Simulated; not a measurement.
Perturbing TlF3

Base: a COD entry whose atoms were relaxed with PBE, the cell held.

```xyz
16
Lattice="5.8250 0.0000 0.0000 0.0000 7.0240 0.0000 0.0000 0.0000 4.8510" Properties=species:S:1:pos:R:3 pbc="T T T"
Tl    2.1664    1.7560    0.1806
Tl    0.7461    5.2680    2.6061
Tl    5.0789    1.7560    2.2449
Tl    3.6586    5.2680    4.6704
F     3.0736    1.7560    3.0194
F     5.6639    5.2680    0.5939
F     0.1611    1.7560    4.2571
F     2.7514    5.2680    1.8316
F     0.9748    0.4633    1.6638
F     1.9377    6.5607    4.0893
F     3.8873    3.0487    0.7617
F     4.8502    3.9753    3.1872
F     4.8502    6.5607    3.1872
F     3.8873    0.4633    0.7617
F     1.9377    3.9753    4.0893
F     0.9748    3.0487    1.6638
```

Atom numbers follow the list; atoms alike are taken as one site, whose name carries the number of the first.

Computed with an electronic-structure code: DFT, PBE, plane waves and PAW, scalar-relativistic, 420 eV cutoff, Γ-centred 4×3×5 k-points, Fermi–Dirac smearing 0.02 eV. The variant's k-mesh is 4×3×4.

Gradients in 10²¹ V/m²:

| site | atoms | V_zz base | η base | V_zz variant | η variant |
| --- | --- | --- | --- | --- | --- |
| Tl | 1, 2, 3, 4 | -14.17 | 0.08 | -15.02 | 0.08 |
| F5 | 5, 6, 7, 8 | 14.42 | 0.62 | 15.01 | 0.57 |
| F9 | 9, 10, 11, 12, 13, … | -11.57 | 0.11 | -11.60 | 0.13 |

Question: Which change was made?
A. volume scaled by 1.04, ions relaxed
B. atom 2 (Tl) moved by 0.10 Å along (0.000, 0.100, 0.000) Å
C. z stretched by 2 %, ions relaxed
D. xy engineering shear strain of -2 %, ions relaxed

Answer: C. The largest change of V_zz is on Tl, from -14.17 to -15.02. In per cent, |V_zz| changes by +6 on Tl, 0 to +4 on F (all sites that start above 0.5).

Spin–orbit coupling is left out, which by the program's warning shifts gradients at and beside heavy atoms such as Tl by some per cent, and by up to a factor of two.
For the base: At this cell the PBE pressure is 7 GPa, so with PBE the cell would grow if it were relaxed.

Timing: 5 timed runs behind this (inputs of 16 atoms) needed 63 to 87 s of wall time each (median 78 s), on one thread of Arm Neoverse V1. Launch command: `dft run input.yaml --threads 1 --pin off --max-ram 3072MiB --backend cpu --events-out ev --progress --plain --runs-dir out`. The hosts were shared, and the program was a development build.
